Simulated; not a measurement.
Alloying AlGaAs$_{2}$ with In

Method: DFT r2SCAN, scalar-relativistic, plane waves, PAW. Run with 500 eV cutoff, 4×6×6 k-mesh, Gaussian smearing of 0.02 eV, no spin polarisation.

Starting point, cell and atoms relaxed:

```
CELL_PARAMETERS angstrom
0.00000 -2.31622 6.55025
0.00000 -6.94866 0.00000
6.01772 -3.47433 0.00000
ATOMIC_POSITIONS crystal
Al 0.99910 0.66697 0.66667
Al 0.99910 0.33363 0.33333
Al 0.99910 0.00030 0.00000
Ga 0.50063 0.16646 0.66667
Ga 0.50063 0.83312 0.33333
Ga 0.50063 0.49979 0.00000
As 0.37459 0.54180 0.66667
As 0.37459 0.20847 0.33333
As 0.37459 0.87514 0.00000
As 0.87569 0.04144 0.66667
As 0.87569 0.70810 0.33333
As 0.87569 0.37477 0.00000
```

In takes some of the 3 Ga sites (atoms counted from 1 in the order above); cell and atoms are relaxed within the symmetry of each ordered start. The mixing energy is per mixed site over the two end members in this structure and cell, which needn't be the stable phases, so a gain doesn't show that the mixture is stable. These are small ordered cells, not random alloys. Gaps are generalised Kohn–Sham gaps over the whole zone.

```csv
x(In),sites with In,ΔH_mix (meV/site),V (Å³/atom),excess V (%),space group,gap (eV)
0.000,none,0.0,22.82,0.00,R3m (160),1.34
0.333,6,-6.2,23.68,-0.25,Cm (8),1.34
0.667,4 5,-4.9,24.59,-0.24,Cm (8),1.25
1.000,all,0.0,25.56,0.00,R3m (160),1.06
```

Cost: 4 runs of about 31 core-minutes in all, on Oxide Virtual Turin-like Processor (Zen 5) (shared hosts).